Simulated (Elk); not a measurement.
Write the native input for Elk 11.2.3 (patched build) that does the following.

```
Task                : single point
Functional          : PBEsol
Potentials or basis : APW+lo
rgkmax              : 8
k mesh              : 9 × 9 × 5
Occupations         : fermi-dirac, width 0.05 eV
Spin                : no spin polarisation
tasks               : [0]
Muffin-tin radii    : Ti 2.23, Se 2.23 bohr
gmaxvr              : 14
lmaxapw             : 10
lmaxo               : 10
nrmtscf             : 1.5
nempty              : 8
epspot              : 1e-06
epsengy             : 1e-05
maxscl              : 120
tforce              : yes
```

The system is TiSe.

```xyz
4
Lattice="3.5590 0.0000 0.0000 -1.7795 3.0822 0.0000 0.0000 0.0000 6.2200" Properties=species:S:1:pos:R:3 pbc="T T T"
Se    1.7339    1.0438    4.6463
Se    0.0132    2.0339    1.5431
Ti    0.0049   -0.0145    3.1325
Ti   -0.0560    0.0188   -0.0079
```

The cell isn't the ideal one: atoms moved at random, drawn with an rms of 0.05 Å.

One way to write it, as run:

elk.in

```
tasks
  0

xctype
  22

rgkmax
  8.0

gmaxvr
  14.0

lmaxapw
  10

lmaxo
  10

nrmtscf
  1.5

nempty
  8

epspot
  1e-06

epsengy
  1e-05

maxscl
  120

stype
  3

swidth
  0.001837466

tforce
  .true.

sppath
  './'

avec
  6.72553527754 0.00000000000 0.00000000000
  -3.36276763877 5.82448440446 0.00000000000
  0.00000000000 0.00000000000 11.75409649517

atoms
  2
  'Se.in'
  2
  0.6565190000 0.3386410000 0.7469980000   0.000 0.000 0.000
  0.3336700000 0.6599050000 0.2480840000   0.000 0.000 0.000
  'Ti.in'
  2
  -0.0009850000 -0.0047120000 0.5036160000   0.000 0.000 0.000
  -0.0126920000 0.0060950000 -0.0012750000   0.000 0.000 0.000

ngridk
  9 9 5
```

Se.in

```
 'Se'                                       : spsymb
 'selenium'                                 : spname
  -34.0000                                  : spzn
   143935.2749                              : spmass
  0.342997E-06    2.2300    37.1314    500    : rminsp, rmt, rmaxsp, nrmt
  12                                        : nstsp
   1   0   1   2.00000  T                   : nsp, lsp, ksp, occsp, spcore
   2   0   1   2.00000  T
   2   1   1   2.00000  T
   2   1   2   4.00000  T
   3   0   1   2.00000  T
   3   1   1   2.00000  T
   3   1   2   4.00000  T
   3   2   2   4.00000  F
   3   2   3   6.00000  F
   4   0   1   2.00000  F
   4   1   1   2.00000  F
   4   1   2   2.00000  F
   1                                        : apword
    0.1500   0  F                           : apwe0, apwdm, apwve
   0                                        : nlx
   5                                        : nlorb
   0   2                                    : lorbl, lorbord
    0.1500   0  F                           : lorbe0, lorbdm, lorbve
    0.1500   1  F
   1   2                                    : lorbl, lorbord
    0.1500   0  F                           : lorbe0, lorbdm, lorbve
    0.1500   1  F
   2   2                                    : lorbl, lorbord
    0.1500   0  F                           : lorbe0, lorbdm, lorbve
    0.1500   1  F
   2   2                                    : lorbl, lorbord
    0.1500   0  F                           : lorbe0, lorbdm, lorbve
   -1.9444   0  T
   0   2                                    : lorbl, lorbord
    0.1500   0  F                           : lorbe0, lorbdm, lorbve
   -0.6402   0  T
```

Ti.in

```
 'Ti'                                       : spsymb
 'titanium'                                 : spname
  -22.0000                                  : spzn
   87256.20317                              : spmass
  0.426401E-06    2.2300    49.1981    500    : rminsp, rmt, rmaxsp, nrmt
   9                                        : nstsp
   1   0   1   2.00000  T                   : nsp, lsp, ksp, occsp, spcore
   2   0   1   2.00000  T
   2   1   1   2.00000  T
   2   1   2   4.00000  T
   3   0   1   2.00000  F
   3   1   1   2.00000  F
   3   1   2   4.00000  F
   3   2   2   2.00000  F
   4   0   1   2.00000  F
   1                                        : apword
    0.1500   0  F                           : apwe0, apwdm, apwve
   0                                        : nlx
   5                                        : nlorb
   0   2                                    : lorbl, lorbord
    0.1500   0  F                           : lorbe0, lorbdm, lorbve
    0.1500   1  F
   1   2                                    : lorbl, lorbord
    0.1500   0  F                           : lorbe0, lorbdm, lorbve
    0.1500   1  F
   2   2                                    : lorbl, lorbord
    0.1500   0  F                           : lorbe0, lorbdm, lorbve
    0.1500   1  F
   0   2                                    : lorbl, lorbord
    0.1500   0  F                           : lorbe0, lorbdm, lorbve
   -2.2872   0  T
   1   2                                    : lorbl, lorbord
    0.1500   0  F                           : lorbe0, lorbdm, lorbve
   -1.4164   0  T
```

Potentials or basis: APW+lo.

Launch:

```sh
$ OMP_NUM_THREADS=4 elk
```

Results of the run:

```json
{"Largest force": "0.474 eV/Å", "Band gap on the k mesh": "none (metal or under the smearing width)", "Density of states at the Fermi level": "4.05 states/eV per cell"}
```

Caveat: forces at this basis size can be off by some per cent; some core charge leaks from the spheres.

It took 9.9 min on 4 threads of Arm Neoverse V2, on a shared host, peak memory 0.47 GiB.
